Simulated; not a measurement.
**ZnSe: experiment and calculation**

**The experiment to reproduce.**

From a printed reference work, data compilation, for a bulk crystal of ZnSe at 300 K: lattice constant a 5.6685 ± 0.0004 Å.

“Alloy Disordering Effects on the Thermal Conductivity and Energy Gap Temperature Dependence of Cd1−xZnxSe Ternary Crystals Grown by the Bridgman Method”, 2023, pmc:10253836 reports, for a bulk crystal of ZnSe at 300 K: band gap 2.695 ± 0.003 eV (an exciton energy, a little under the gap).

The results are compared with them further down.

Level of theory: DFT r2SCAN, scalar-relativistic, plane waves, PAW.

Cutoff 500 eV; k points 8×8×8 on the computed 2-atom cell (Γ-centred); Gaussian smearing, width 0.02 eV; no spin polarisation.

Relaxed structure, symmetry kept:

```cif
data_structure
_symmetry_space_group_name_H-M 'F-43m'
_symmetry_Int_Tables_number 216
_cell_length_a 5.6659
_cell_length_b 5.6659
_cell_length_c 5.6659
_cell_angle_alpha 90.000
_cell_angle_beta 90.000
_cell_angle_gamma 90.000
_cell_volume 181.89
loop_
_atom_site_label
_atom_site_type_symbol
_atom_site_symmetry_multiplicity
_atom_site_Wyckoff_symbol
_atom_site_fract_x
_atom_site_fract_y
_atom_site_fract_z
_atom_site_occupancy
Zn1 Zn 4 a 0.00000 0.00000 0.00000 1
Se1 Se 4 d 0.25000 0.25000 0.75000 1
```

```
Space group                                                                                                                                 : F-43m (No. 216)
Volume per atom                                                                                                                             : 22.74 Å³
Formation energy from the elements' standard states (uncorrected)                                                                           : -0.851 eV/atom
Generalised Kohn–Sham band gap                                                                                                              : 1.87 eV, direct at Γ
Löwdin character of the top 1 eV of the valence band                                                                                        : Se 4p 89 %
Löwdin character of the lowest 1 eV of the conduction band                                                                                  : Zn 4s 60 %, Se 4s 22 %, Se 4p 16 %
Electron masses at the edge by Cartesian direction of the standard setting (m_e; degenerate bands sorted by energy; no spin-orbit coupling) : x: 0.12; y: 0.12; z: 0.12
Hole masses at the edge by Cartesian direction of the standard setting (m_e; degenerate bands sorted by energy; no spin-orbit coupling)     : x: 0.60, 0.60, 0.13; y: 0.60, 0.60, 0.13; z: 0.60, 0.60, 0.13
Bulk modulus                                                                                                                                : 65 GPa
Its pressure derivative                                                                                                                     : 4.4
Bader charges (e)                                                                                                                           : Zn (1 in the cell) 0.83, Se (1 in the cell) -0.83
```

Against the measured lattice constant a of ZnSe, 5.6685 Å (300 K; a printed reference work, data compilation), the calculated 5.666 Å is off by 0.0 %. The calculation is for 0 K without zero-point motion. Measured band gap of ZnSe: 2.695 eV (an exciton energy, a little under the gap; 300 K; the paper above). This calculation gives 1.87 eV (-0.83 eV). Kohn–Sham gaps of semilocal functionals fall short of measured ones as a rule; spin-orbit coupling, left out here, would usually lower the calculated gap of a compound with heavy elements.

Cost: 9 of the runs behind this (inputs of 2 to 3 atoms) took 5.8 to 36 s of wall time each (median 7.3 s), on 1 to 2 threads of Arm Neoverse V1 or Intel Xeon 6975P-C (Granite Rapids), where recorded. For example: r2SCAN cell relaxation, 5.8 s on 2 threads; r2SCAN single point (5 runs), 6.2 to 36 s each on one thread. Launch command of the longest: `dft run input.yaml --threads 1 --pin off --max-ram 2560MiB --backend cpu --events-out ev --progress --plain --runs-dir out`. The times give a sense of scale, and aren't a controlled comparison. Some hosts were shared, and the program was a development build.
